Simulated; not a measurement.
Structure: CaBr2 (started from an entry of an open crystallographic database), at its r2SCAN minimum. The symmetry is Pnnm (No. 58, orthorhombic); conventional cell a = 6.595 Å, b = 6.930 Å, c = 4.339 Å, 33.05 Å³ an atom. Ca is surrounded by 6 Br at 2.90–2.91 Å; Br is surrounded by 3 Ca at 2.90–2.91 Å.

5 runs of the program on this cell differ in the functional (and in the settings that go with it). Levels are in eV from each run's valence top; v1 is the last filled band, c1 the first empty one.

Run A, mean stress -2.4 GPa (compression positive):
```tsv
point	v5	v3	v1	c1	c2	c3
Γ	-1.03	-0.02	0.00	4.36	4.39	4.90
X	-1.04	-0.62	-0.06	4.83	4.83	5.62
S	-0.68	-0.61	-0.50	4.71	4.71	5.44
```

Run B, mean stress +0.7 GPa (compression positive):
```tsv
point	v5	v3	v1	c1	c2	c3
Γ	-1.01	-0.02	0.00	4.62	4.76	5.09
X	-1.02	-0.61	-0.05	5.05	5.05	5.79
S	-0.67	-0.59	-0.48	4.90	4.90	5.61
```

Run C, mean stress 0.0 GPa (compression positive):
```tsv
point	v5	v3	v1	c1	c2	c3
Γ	-1.02	-0.03	-0.01	5.17	5.46	5.70
X	-1.03	-0.63	-0.05	5.63	5.63	6.42
S	-0.69	-0.61	-0.48	5.48	5.48	6.23
```

Run D, mean stress +0.3 GPa (compression positive):
```tsv
point	v5	v3	v1	c1	c2	c3
Γ	-1.06	-0.04	0.00	6.64	6.73	7.36
X	-1.06	-0.65	-0.07	7.25	7.25	8.05
S	-0.72	-0.63	-0.53	7.13	7.13	8.02
```

Run E, mean stress +0.4 GPa (compression positive):
```tsv
point	v5	v3	v1	c1	c2	c3
Γ	-1.04	-0.03	0.00	5.94	5.99	6.61
X	-1.05	-0.64	-0.07	6.51	6.51	7.32
S	-0.71	-0.62	-0.51	6.38	6.38	7.26
```

Question: Match the runs to LDA, PBE, r2SCAN, HSE06, PBE0.

Answer: A is LDA, B is PBE, C is r2SCAN, D is PBE0, E is HSE06. In order of the gap: LDA 4.36, PBE 4.62, r2SCAN 5.17, HSE06 5.94, PBE0 6.64 eV. The stress vanishes for r2SCAN, which relaxed the cell.

The values are computed, spin-unpolarised, and not measurements.

Spin-orbit coupling is left out.

The stress of a hybrid is loosely converged in these runs.

The meshes of the hybrids are coarse, so their gaps aren't converged to the digits shown.

Wall times with 6 atoms in the input: LDA single point, 4.8 s on 2 threads; PBE band structure, 9.1 s on 2 threads; r2SCAN single point, 10 s on 2 threads; PBE relaxation, 16 s on 2 threads; r2SCAN relaxation, 41 s on 2 threads; PBE0 single point, 54 s on one NVIDIA H100 GPU, with 2 threads; HSE06 single point, 66 s on one NVIDIA H100 GPU, with 2 threads. They ran on 2 threads of AMD EPYC 7R13 (Zen 3), plus one NVIDIA H100 GPU for 2 of the runs. Each time covers all that its run computed. The hosts were shared, and the program was a development build.
